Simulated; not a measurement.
Structure: Pt3Te4 (started from an entry of an open crystallographic database), at its r2SCAN+rVV10 minimum. Space group R-3m (No. 166), trigonal; a = 3.998 Å, c = 36.122 Å in the conventional setting, 23.81 Å³ an atom. Te is surrounded by 3 Pt at 2.60 Å; Te is surrounded by 3 Pt at 2.69 Å; Pt is surrounded by 6 Te at 2.69 Å; Pt is surrounded by 3 Te at 2.60 Å and 3 Pt at 2.73 Å.

The questions ask for values computed with an electronic-structure code on this geometry. Calculated for a static, non-magnetic cell.

Given (8×8×8 mesh): PBE gives no gap: the lowest nominally empty band dips 2.49 eV below the top of the last filled one (its bottom at H₀–L (0.10 of the way from H₀), the top at Γ–S₀ (0.10 of the way from Γ)), so the cell is a metal or semimetal at this level.

(1) What does PBE+SOC give for the gap (8×8×8 mesh)?

(2) How does the gap change from PBE to r2SCAN (8×8×8)?

(3) What do these levels agree on?

Results:

(1) PBE+SOC gives no gap: the lowest nominally empty band dips 2.44 eV below the top of the last filled one (its bottom at H₀–L (0.10 of the way from H₀), the top at Γ–S₀ (0.10 of the way from Γ)), so the cell is a metal or semimetal at this level.

(2) r2SCAN gives no gap: the lowest nominally empty band dips 2.58 eV below the top of the last filled one (its bottom at H₀–L (0.10 of the way from H₀), the top at Γ–S₀ (0.10 of the way from Γ)), so the cell is a metal or semimetal at this level.

(3) No level opens a gap, but no hybrid is among them, and semilocal functionals can close a real gap.

Only the levels marked +SOC include spin-orbit coupling.

Where an edge lies off the special points, it is a point of the mesh or the k point where a search put PBE's edge or least direct gap, reused for the other functionals, whose own edges may lie a little apart.

Run times: 5 timed runs behind this (inputs of 7 atoms) took 17 s to 3.7 min of wall time each (median 36 s), on 2 threads of AMD EPYC 7R13 (Zen 3), plus one NVIDIA H100 GPU for one of the runs. Among them: PBE band structure, 27 s on 2 threads; r2SCAN single point, 36 s on 2 threads; r2SCAN+rVV10 relaxation, 3.7 min on 2 threads. This isn't a like-for-like benchmark. The hosts were shared with other jobs. The program was a development build.
